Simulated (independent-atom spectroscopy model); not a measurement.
## Data sheet for CdHgTe₂ from an independent-atom model

Density 6.652 g/cm³ (from a DFT-relaxed cell); formula mass 568 g/mol; mass fractions Cd 19.8 %, Hg 35.3 %, Te 44.9 %.

**X-ray fluorescence.** Simulated primary fluorescence of a thick homogeneous sample (Sherman equation, xraylib cascade cross sections); no secondary enhancement or detector response. Only a fixed set of main lines is modelled (Kα, Kβ; from Sc Lℓ, Lη, Lα, Lβ1-4,6,15, Lγ1-3; from Gd Mα and Mβ, which are rough), and Siegbahn partners within 80 eV are merged at their weighted mean. Lines under 1 keV or 0.3 % are left out.

Conditions: 40 keV photons, incidence 30°, take-off 60° from the surface.

| energy (keV) | assignment | relative intensity | depth (μm) |
| --- | --- | --- | --- |
| 3.768 | Te Lα1,2 | 0.56 | 1.4 |
| 4.029 | Te Lβ1 | 0.32 | 1.5 |
| 9.899 | Hg Lα2 | 0.52 | 7.7 |
| 9.989 | Hg Lα1 | 4.6 | 7.8 |
| 11.561 | Hg Lβ4 | 0.63 | 11 |
| 11.824 | Hg Lβ1 | 4.1 | 11 |
| 11.923 | Hg Lβ2,15 | 1.4 | 11 |
| 11.992 | Hg Lβ3 | 0.77 | 11 |
| 13.830 | Hg Lγ1 | 0.83 | 11 |
| 22.984 | Cd Kα2 | 18.8 | 22 |
| 23.174 | Cd Kα1 | 35.7 | 22 |
| 26.083 | Cd Kβ1,3 | 11.3 | 25 |
| 26.644 | Cd Kβ2 | 2.1 | 26 |
| 27.202 | Te Kα2 | 53.1 | 23 |
| 27.472 | Te Kα1 | 100.0 | 23 |
| 30.978 | Te Kβ1,3 | 32.7 | 26 |
| 31.704 | Te Kβ2 | 6.6 | 27 |

The depth is the 1/e sampling depth of each line in this geometry.

**Photoelectron survey.** Peak areas are calculated for a homogeneous solid (computed cross sections, dipole angular factors, TPP-2M paths, tabulated binding energies of the elements, no chemical shifts). The TPP-2M gap parameter is set to 0, which shortens the paths if the solid is an insulator. At this photon energy non-dipole terms are ignored and TPP-2M is extrapolated. Listed are full shells bound by more than 14 eV, with kinetic energy above 150 eV and area above 1 % of the strongest (a doublet is listed only if both partners pass the cuts on binding and kinetic energy, and then whole if its stronger partner passes 1 %); Auger lines and the 2s levels of N, O and F are left out, and shallow levels are bands in real solids.

Conditions: photon energy 2984.3 eV, 90° between source and analyser.

```
binding energy (eV)  assignment  relative intensity
               40.4    Te 4d5/2                10.0
               41.9    Te 4d3/2                 7.2
               63.9       Cd 4p                 9.8
               64.5    Hg 5p3/2                 6.6
               83.1    Hg 5p1/2                 3.2
               99.9    Hg 4f7/2                16.9
              103.3       Te 4p                28.0
              104.0    Hg 4f5/2                13.5
              109.8       Cd 4s                 3.8
              127.0       Hg 5s                 3.1
              169.4       Te 4s                 9.8
              358.8    Hg 4d5/2                46.6
              378.2    Hg 4d3/2                33.4
              405.2    Cd 3d5/2                20.4
              411.9    Cd 3d3/2                14.4
              573.0    Te 3d5/2                62.7
              576.6    Hg 4p3/2                31.6
              583.4    Te 3d3/2                44.4
              618.4    Cd 3p3/2                32.4
              652.6    Cd 3p1/2                16.8
              680.2    Hg 4p1/2                13.8
              772.0       Cd 3s                15.0
              802.2       Hg 4s                11.0
              820.8    Te 3p3/2                78.4
              870.8    Te 3p1/2                40.0
             1006.0       Te 3s                32.8
             2295.0    Hg 3d5/2               100.0
             2385.0    Hg 3d3/2                62.4
```
